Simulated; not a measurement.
# CuPd: how the energy converges with the cutoff

CuPd, Cmmm, a = 3.035 Å, b = 4.394 Å, c = 4.188 Å. The structure is a Materials Project entry; whether it is the stable form wasn't checked. The program: PBE, PAW, cutoff varied, Γ-centred 16×16×10 mesh on 2 atoms, Gaussian smearing 0.10 eV; no spin polarisation. Single points at one geometry, the cutoff alone changed; ΔE is the energy at zero smearing over the run at 600 eV. The runs up to 350 eV lie under the cutoff recommended for these PAW datasets.

| cutoff (eV) | ΔE (meV/atom) |
| --- | --- |
| 200 | 13459.19 |
| 250 | 2162.46 |
| 300 | ? |
| 350 | 13.75 |
| 420 | 3.03 |
| 500 | 0.53 |

Assume ΔE falls exponentially with the cutoff, fit y = ln ΔE against x, the cutoff in eV, to the other rows, and predict the missing value.

y = 9.507, 7.679, 2.621, 1.109, -0.635. Means x = 344.0, y = 4.0562; Σ(Δx)² = 59720, ΣΔxΔy = -2090; the slope is their ratio. y = 16.09 − 0.03499 x, a factor of ten per 66 eV. At 300 eV this gives ΔE = 268.54 meV/atom. The run gave 222.70, a ratio of 1.21. Between neighbouring rows the decay runs from a factor of ten per 41 eV to one per 107 eV, so one exponential is only a rough guide.

6 further runs of this set didn't finish or converge.

Time and hardware: 7 of the runs behind this (PBE single point; inputs of 2 atoms) took 3.9 to 9.8 s of wall time each (median 5.4 s), on 2 threads (processor not recorded). The program was a development build.
